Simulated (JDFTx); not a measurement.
Crystal: ThH2.

```
Th H
1.0
    -2.05000    2.05000    2.51500
     2.05000   -2.05000    2.51500
     2.05000    2.05000   -2.51500
Th H
1 2
Direct
  0.00000 0.00000 0.00000
  0.25000 0.75000 0.50000
  0.75000 0.25000 0.50000
```

- Program: JDFTx 1.7.0 (patched build)
- Task: single point
- Functional: PBE
- Potentials or basis: unnamed-code-NC-SR-PBE (Th) + PseudoDojo-SR-PBE-0.5-standard (H)
- Cutoff: 980 eV
- Density cutoff: 7837 eV
- k mesh: 9 × 9 × 9
- Occupations: fermi-dirac, width 0.05 eV
- Spin: no spin polarisation

On this cell: pressure -3.3 GPa; largest force under 0.003 eV/Å; band gap on the k mesh none (metal or under the smearing width).

The same run follows on a disturbed copy (atoms moved at random, drawn with an rms of 0.05 Å):

```
CELL_PARAMETERS angstrom
-2.05000 2.05000 2.51500
2.05000 -2.05000 2.51500
2.05000 2.05000 -2.51500
ATOMIC_POSITIONS crystal
Th 0.99535 0.99818 0.99911
H 0.24959 0.75115 0.50348
H 0.74608 0.25644 0.49273
```

Q: What changes?

A: The energy (extrapolated to zero smearing) moves by +1.3 meV/atom; pressure -3.2 GPa; largest force 0.142 eV/Å; band gap on the k mesh none (metal or under the smearing width).

Forces on the atoms (eV/Å):
```
Th   0.025 -0.038  0.123
H   -0.019 -0.043 -0.007
H   -0.006  0.081 -0.116
```

Stress tensor (GPa, compression positive):
```
-2.91  0.00 -0.05
 0.00 -3.60  0.46
-0.05  0.46 -3.17
```

Caveats: spin-orbit coupling is left out, which moves the levels of the heavy elements.

Cost: of two timed runs behind this (PBE single point; inputs of 3 atoms), the shorter needed 5.1 min of wall time and the longer 30 min, on one thread of Intel Xeon 6975P-C (Granite Rapids). Launch command: `jdftx -c 1 -i ThH2.in -o ThH2.out`. The hosts were shared, so the times are rough.
